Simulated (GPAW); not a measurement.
# KI (Fm-3m) in GPAW: further runs

Aim: see how the results for KI move with the level of theory and the settings. Levels: RPBE, revPBE, BLYP. Tasks: relaxation of cell and atoms.

Program: GPAW 26.7.0. These are calculated values, not measurements. Logs are shortened: lines on timing, memory, paths and dates and some standing lists are left out, and cuts for length are marked. The log counts tension as positive stress, the text compression.

## 1. Starting point

It takes space group Fm-3m (No. 225, cubic). Conventional cell: a = 7.066 Å, b = 7.066 Å, c = 7.066 Å, α = 90.00°, β = 90.00°, γ = 90.00°. Around I (site symmetry m-3m) lie 6 K at 3.53 Å. K (site symmetry m-3m) has 6 I at 3.53 Å as nearest neighbours.

## 2. Relaxation of cell and atoms, RPBE

The input, run.py:

```python
from ase.filters import FrechetCellFilter
from ase.io import read, write
from ase.optimize import BFGS
from gpaw import GPAW, PW

atoms = read('KI.xyz')

calc = GPAW(mode=PW(600),
            xc='RPBE',
            kpts={'size': (7, 7, 7), 'gamma': True},
            occupations={'name': 'fermi-dirac', 'width': 0.05},
            nbands=16,
            convergence={'density': 1e-05, 'forces': 0.0001},
            maxiter=150,
            txt='gpaw.txt')
atoms.calc = calc
opt = BFGS(FrechetCellFilter(atoms), trajectory='relax.traj', logfile='-')
done = opt.run(fmax=0.02, steps=60)
calc.write('gs.gpw')
write('result.traj', atoms)
print('Converged:', done)
print('Cell:', atoms.cell.cellpar().round(4))
print('Volume:', round(atoms.get_volume(), 4))
print(atoms.get_scaled_positions().round(5))
```

The input, KI.xyz:

```xyz
2
Lattice="0.0000000000 3.5327750000 3.5327750000 3.5327750000 0.0000000000 3.5327750000 3.5327750000 3.5327750000 0.0000000000" Properties=species:S:1:pos:R:3 pbc="T T T"
I      3.5327750000      3.5327750000      3.5327750000
K      0.0000000000      0.0000000000      0.0000000000
```

Potentials or basis: the program's PAW data sets (release 1.2.1) made for this functional, pw.

Command:

```sh
OMP_NUM_THREADS=1 python run.py
```

gpaw.txt:

```text
__  _  _
 | _ |_)|_||  |
 |__||  | ||/\| - 26.7.0

Input parameters:
  mode=PW(ecut=600.0),
  convergence={'density': 1e-05, 'forces': 0.0001},
  kpts=MonkhorstPack(size=(7, 7, 7), gamma=True),
  maxiter=150,
  nbands=16,
  occupations=Occupations(name='fermi-dirac', width=0.05),
  xc=XC(name='RPBE')

Diagonalizing LCAO Hamiltonian
Converting LCAO to pw mode

                   I

       K

Atoms  # Å, Bohr magnetons
|   | symbol |        x |        y |        z |    initial magnetic moments |
|---|--------|----------|----------|----------|-----------------------------|
| 0 |      I | 3.532775 | 3.532775 | 3.532775 | ( 0.0000,  0.0000,  0.0000) |
| 1 |      K | 0.000000 | 0.000000 | 0.000000 | ( 0.0000,  0.0000,  0.0000) |

Unit cell  # Å
| periodic |        x |        y |        z |  lengths |    angles |
|----------|----------|----------|----------|----------|-----------|
|      yes | 0.000000 | 3.532775 | 3.532775 | 4.996098 | 60.000000 |
|      yes | 3.532775 | 0.000000 | 3.532775 | 4.996098 | 60.000000 |
|      yes | 3.532775 | 3.532775 | 0.000000 | 4.996098 | 60.000000 |

Number of symmetries: 48
Symmetry operations  # r_c * U_cc + t_c -> r_c
|    | kind |            matrix            |
|----|------|------------------------------|
|  0 |  σ   |  1, 0, 0,  1, 0,-1,  1,-1, 0 |
|  1 |  C2  |  1, 0, 0,  1,-1, 0,  1, 0,-1 |
|  2 |  E   |  1, 0, 0,  0, 1, 0,  0, 0, 1 |
|  3 |  σ   |  1, 0, 0,  0, 0, 1,  0, 1, 0 |
|  4 |  C4  |  1, 0,-1,  1, 0, 0,  1,-1, 0 |
|  5 |  S6  |  1, 0,-1,  1,-1, 0,  1, 0, 0 |
|  6 |  σ   |  1, 0,-1,  0, 1,-1,  0, 0,-1 |
|  7 |  C3  |  1, 0,-1,  0, 0,-1,  0, 1,-1 |
|  8 |  S6  |  1,-1, 0,  1, 0, 0,  1, 0,-1 |
|  9 |  C4  |  1,-1, 0,  1, 0,-1,  1, 0, 0 |
| 10 |  C3  |  1,-1, 0,  0,-1, 1,  0,-1, 0 |
| 11 |  σ   |  1,-1, 0,  0,-1, 0,  0,-1, 1 |
| 12 |  σ   |  0, 1, 0,  1, 0, 0,  0, 0, 1 |
| 13 |  C4  |  0, 1, 0,  0, 1,-1, -1, 1, 0 |
| 14 |  C3  |  0, 1, 0,  0, 0, 1,  1, 0, 0 |
| 15 |  S6  |  0, 1, 0, -1, 1, 0,  0, 1,-1 |
| 16 |  C2  |  0, 1,-1,  1, 0,-1,  0, 0,-1 |
| 17 |  σ   |  0, 1,-1,  0, 1, 0, -1, 1, 0 |
| 18 |  S4  |  0, 1,-1,  0, 0,-1,  1, 0,-1 |
| 19 |  C4  |  0, 1,-1, -1, 1, 0,  0, 1, 0 |
| 20 |  C3  |  0, 0, 1,  1, 0, 0,  0, 1, 0 |
| 21 |  σ   |  0, 0, 1,  0, 1, 0,  1, 0, 0 |
[... 212 lines left out ...]
Gap: 4.288 eV
Transition (v -> c):
  (s=0, k=0, n=7, [0.00, 0.00, 0.00]) -> (s=0, k=0, n=8, [0.00, 0.00, 0.00])
No difference between direct/indirect transitions

Stress tensor  # eV/Ang^3
|         x |         y |         z |
|-----------|-----------|-----------|
| -0.010771 | -0.000000 | -0.000000 |
| -0.000000 | -0.010771 |  0.000000 |
| -0.000000 |  0.000000 | -0.010771 |

Forces  # eV/Ang
|        x |       y |        z |
|----------|---------|----------|
|  0.00000 | 0.00000 | -0.00000 |  # I    0
| -0.00000 | 0.00000 |  0.00000 |  # K    1

Interpolating wave functions to new cell

                   I

       K

Atoms  # Å, Bohr magnetons
|   | symbol |         x |        y |        z |    initial magnetic moments |
|---|--------|-----------|----------|----------|-----------------------------|
| 0 |      I |  3.544779 | 3.544779 | 3.544779 | ( 0.0000,  0.0000,  0.0000) |
| 1 |      K | -0.000000 | 0.000000 | 0.000000 | ( 0.0000,  0.0000,  0.0000) |

Unit cell  # Å
| periodic |        x |         y |         z |  lengths |    angles |
|----------|----------|-----------|-----------|----------|-----------|
|      yes | 0.000000 |  3.544779 |  3.544779 | 5.013074 | 60.000000 |
|      yes | 3.544779 | -0.000000 |  3.544779 | 5.013074 | 60.000000 |
|      yes | 3.544779 |  3.544779 | -0.000000 | 5.013074 | 60.000000 |

Number of symmetries: 48
Symmetry operations  # r_c * U_cc + t_c -> r_c
|    | kind |            matrix            |
|----|------|------------------------------|
|  0 |  σ   |  1, 0, 0,  1, 0,-1,  1,-1, 0 |
|  1 |  C2  |  1, 0, 0,  1,-1, 0,  1, 0,-1 |
|  2 |  E   |  1, 0, 0,  0, 1, 0,  0, 0, 1 |
|  3 |  σ   |  1, 0, 0,  0, 0, 1,  0, 1, 0 |
|  4 |  C4  |  1, 0,-1,  1, 0, 0,  1,-1, 0 |
|  5 |  S6  |  1, 0,-1,  1,-1, 0,  1, 0, 0 |
|  6 |  σ   |  1, 0,-1,  0, 1,-1,  0, 0,-1 |
|  7 |  C3  |  1, 0,-1,  0, 0,-1,  0, 1,-1 |
|  8 |  S6  |  1,-1, 0,  1, 0, 0,  1, 0,-1 |
|  9 |  C4  |  1,-1, 0,  1, 0,-1,  1, 0, 0 |
| 10 |  C3  |  1,-1, 0,  0,-1, 1,  0,-1, 0 |
| 11 |  σ   |  1,-1, 0,  0,-1, 0,  0,-1, 1 |
| 12 |  σ   |  0, 1, 0,  1, 0, 0,  0, 0, 1 |
| 13 |  C4  |  0, 1, 0,  0, 1,-1, -1, 1, 0 |
| 14 |  C3  |  0, 1, 0,  0, 0, 1,  1, 0, 0 |
| 15 |  S6  |  0, 1, 0, -1, 1, 0,  0, 1,-1 |
| 16 |  C2  |  0, 1,-1,  1, 0,-1,  0, 0,-1 |
| 17 |  σ   |  0, 1,-1,  0, 1, 0, -1, 1, 0 |
| 18 |  S4  |  0, 1,-1,  0, 0,-1,  1, 0,-1 |
| 19 |  C4  |  0, 1,-1, -1, 1, 0,  0, 1, 0 |
| 20 |  C3  |  0, 0, 1,  1, 0, 0,  0, 1, 0 |
| 21 |  σ   |  0, 0, 1,  0, 1, 0,  1, 0, 0 |
[... 210 lines left out ...]
Gap: 4.264 eV
Transition (v -> c):
  (s=0, k=0, n=7, [0.00, 0.00, 0.00]) -> (s=0, k=0, n=8, [0.00, 0.00, 0.00])
No difference between direct/indirect transitions

Stress tensor  # eV/Ang^3
|         x |         y |         z |
|-----------|-----------|-----------|
| -0.009802 | -0.000000 |  0.000000 |
| -0.000000 | -0.009802 |  0.000000 |
|  0.000000 |  0.000000 | -0.009802 |

Forces  # eV/Ang
|        x |       y |       z |
|----------|---------|---------|
|  0.00000 | 0.00000 | 0.00000 |  # I    0
| -0.00000 | 0.00000 | 0.00000 |  # K    1

Interpolating wave functions to new cell

                   I

       K

Atoms  # Å, Bohr magnetons
|   | symbol |        x |         y |        z |    initial magnetic moments |
|---|--------|----------|-----------|----------|-----------------------------|
| 0 |      I | 3.684535 |  3.684535 | 3.684535 | ( 0.0000,  0.0000,  0.0000) |
| 1 |      K | 0.000000 | -0.000000 | 0.000000 | ( 0.0000,  0.0000,  0.0000) |

Unit cell  # Å
| periodic |        x |        y |         z |  lengths |    angles |
|----------|----------|----------|-----------|----------|-----------|
|      yes | 0.000000 | 3.684535 |  3.684535 | 5.210720 | 60.000000 |
|      yes | 3.684535 | 0.000000 |  3.684535 | 5.210720 | 60.000000 |
|      yes | 3.684535 | 3.684535 | -0.000000 | 5.210720 | 60.000000 |

Number of symmetries: 48
Symmetry operations  # r_c * U_cc + t_c -> r_c
|    | kind |            matrix            |
|----|------|------------------------------|
|  0 |  σ   |  1, 0, 0,  1, 0,-1,  1,-1, 0 |
|  1 |  C2  |  1, 0, 0,  1,-1, 0,  1, 0,-1 |
|  2 |  E   |  1, 0, 0,  0, 1, 0,  0, 0, 1 |
|  3 |  σ   |  1, 0, 0,  0, 0, 1,  0, 1, 0 |
|  4 |  C4  |  1, 0,-1,  1, 0, 0,  1,-1, 0 |
|  5 |  S6  |  1, 0,-1,  1,-1, 0,  1, 0, 0 |
|  6 |  σ   |  1, 0,-1,  0, 1,-1,  0, 0,-1 |
|  7 |  C3  |  1, 0,-1,  0, 0,-1,  0, 1,-1 |
|  8 |  S6  |  1,-1, 0,  1, 0, 0,  1, 0,-1 |
|  9 |  C4  |  1,-1, 0,  1, 0,-1,  1, 0, 0 |
| 10 |  C3  |  1,-1, 0,  0,-1, 1,  0,-1, 0 |
| 11 |  σ   |  1,-1, 0,  0,-1, 0,  0,-1, 1 |
| 12 |  σ   |  0, 1, 0,  1, 0, 0,  0, 0, 1 |
| 13 |  C4  |  0, 1, 0,  0, 1,-1, -1, 1, 0 |
| 14 |  C3  |  0, 1, 0,  0, 0, 1,  1, 0, 0 |
| 15 |  S6  |  0, 1, 0, -1, 1, 0,  0, 1,-1 |
| 16 |  C2  |  0, 1,-1,  1, 0,-1,  0, 0,-1 |
| 17 |  σ   |  0, 1,-1,  0, 1, 0, -1, 1, 0 |
| 18 |  S4  |  0, 1,-1,  0, 0,-1,  1, 0,-1 |
| 19 |  C4  |  0, 1,-1, -1, 1, 0,  0, 1, 0 |
| 20 |  C3  |  0, 0, 1,  1, 0, 0,  0, 1, 0 |
| 21 |  σ   |  0, 0, 1,  0, 1, 0,  1, 0, 0 |
[... 211 lines left out ...]
Gap: 4.003 eV
Transition (v -> c):
  (s=0, k=0, n=7, [0.00, 0.00, 0.00]) -> (s=0, k=0, n=8, [0.00, 0.00, 0.00])
No difference between direct/indirect transitions

Stress tensor  # eV/Ang^3
|         x |         y |         z |
|-----------|-----------|-----------|
| -0.001204 | -0.000000 | -0.000000 |
| -0.000000 | -0.001204 | -0.000000 |
| -0.000000 | -0.000000 | -0.001204 |

Forces  # eV/Ang
|       x |       y |        z |
|---------|---------|----------|
| 0.00000 | 0.00000 |  0.00000 |  # I    0
| 0.00000 | 0.00000 | -0.00000 |  # K    1

Interpolating wave functions to new cell

                   I

       K

Atoms  # Å, Bohr magnetons
|   | symbol |        x |         y |        z |    initial magnetic moments |
|---|--------|----------|-----------|----------|-----------------------------|
| 0 |      I | 3.707396 |  3.707396 | 3.707396 | ( 0.0000,  0.0000,  0.0000) |
| 1 |      K | 0.000000 | -0.000000 | 0.000000 | ( 0.0000,  0.0000,  0.0000) |

Unit cell  # Å
| periodic |        x |        y |        z |  lengths |    angles |
|----------|----------|----------|----------|----------|-----------|
|      yes | 0.000000 | 3.707396 | 3.707396 | 5.243050 | 60.000000 |
|      yes | 3.707396 | 0.000000 | 3.707396 | 5.243050 | 60.000000 |
|      yes | 3.707396 | 3.707396 | 0.000000 | 5.243050 | 60.000000 |

Number of symmetries: 48
Symmetry operations  # r_c * U_cc + t_c -> r_c
|    | kind |            matrix            |
|----|------|------------------------------|
|  0 |  σ   |  1, 0, 0,  1, 0,-1,  1,-1, 0 |
|  1 |  C2  |  1, 0, 0,  1,-1, 0,  1, 0,-1 |
|  2 |  E   |  1, 0, 0,  0, 1, 0,  0, 0, 1 |
|  3 |  σ   |  1, 0, 0,  0, 0, 1,  0, 1, 0 |
|  4 |  C4  |  1, 0,-1,  1, 0, 0,  1,-1, 0 |
|  5 |  S6  |  1, 0,-1,  1,-1, 0,  1, 0, 0 |
|  6 |  σ   |  1, 0,-1,  0, 1,-1,  0, 0,-1 |
|  7 |  C3  |  1, 0,-1,  0, 0,-1,  0, 1,-1 |
|  8 |  S6  |  1,-1, 0,  1, 0, 0,  1, 0,-1 |
|  9 |  C4  |  1,-1, 0,  1, 0,-1,  1, 0, 0 |
| 10 |  C3  |  1,-1, 0,  0,-1, 1,  0,-1, 0 |
| 11 |  σ   |  1,-1, 0,  0,-1, 0,  0,-1, 1 |
| 12 |  σ   |  0, 1, 0,  1, 0, 0,  0, 0, 1 |
| 13 |  C4  |  0, 1, 0,  0, 1,-1, -1, 1, 0 |
| 14 |  C3  |  0, 1, 0,  0, 0, 1,  1, 0, 0 |
| 15 |  S6  |  0, 1, 0, -1, 1, 0,  0, 1,-1 |
| 16 |  C2  |  0, 1,-1,  1, 0,-1,  0, 0,-1 |
| 17 |  σ   |  0, 1,-1,  0, 1, 0, -1, 1, 0 |
| 18 |  S4  |  0, 1,-1,  0, 0,-1,  1, 0,-1 |
| 19 |  C4  |  0, 1,-1, -1, 1, 0,  0, 1, 0 |
| 20 |  C3  |  0, 0, 1,  1, 0, 0,  0, 1, 0 |
| 21 |  σ   |  0, 0, 1,  0, 1, 0,  1, 0, 0 |
[... 210 lines left out ...]
Gap: 3.964 eV
Transition (v -> c):
  (s=0, k=0, n=7, [0.00, 0.00, 0.00]) -> (s=0, k=0, n=8, [0.00, 0.00, 0.00])
No difference between direct/indirect transitions

Stress tensor  # eV/Ang^3
|         x |         y |         z |
|-----------|-----------|-----------|
| -0.000185 |  0.000000 |  0.000000 |
|  0.000000 | -0.000185 |  0.000000 |
|  0.000000 |  0.000000 | -0.000185 |

Forces  # eV/Ang
|        x |        y |        z |
|----------|----------|----------|
|  0.00000 | -0.00000 | -0.00000 |  # I    0
| -0.00000 | -0.00000 | -0.00000 |  # K    1

# Writing to gs.gpw (mode='')
```

Run time: 85 s. Hardware: 1 thread of Arm Neoverse V1, shared host; peak memory 0.22 GiB.

Results:

```yaml
Free_energy: -5.4383 eV
Relaxed_volume: 50.96 Å³/atom
Relaxed_cell: a = 5.243 Å, b = 5.243 Å, c = 5.243 Å, α = 60.00°, β = 60.00°, γ = 60.00°
Space_group_after_relaxing_to_0.05_Å: Fm-3m (No. 225)
Energy_gained_by_relaxing: 33.4 meV/atom
Ionic_steps: 4
Pressure_after_relaxing: 0.0 GPa
Band_gap_on_the_k_mesh: 3.96 eV, direct
```

Step by step:
| step | energy change (eV) | largest force (eV/Å) | pressure (GPa) | volume (Å³) |
| --- | --- | --- | --- | --- |
| 1 | 0.0000 | 0.0000 | 1.73 | 88.18 |
| 2 | -0.0093 | 0.0000 | 1.57 | 89.08 |
| 3 | -0.0654 | 0.0000 | 0.19 | 100.04 |
| 4 | -0.0667 | 0.0000 | 0.03 | 101.91 |

Final structure:
```xyz
2
Lattice="0.0000 3.7074 3.7074 3.7074 0.0000 3.7074 3.7074 3.7074 0.0000" Properties=species:S:1:pos:R:3 pbc="T T T"
I     3.7074    3.7074    3.7074
K     0.0000    0.0000    0.0000
```

Caveat: the real-space grid changes only in steps as the cell moves; the volume moved by over 15 % at a fixed basis, so the end points are rough; spin-orbit coupling is left out, which moves the levels of the heavy elements; an odd mesh through Γ misses points on the zone boundary, where band edges often lie.

(Continued in part 2 of 2.)
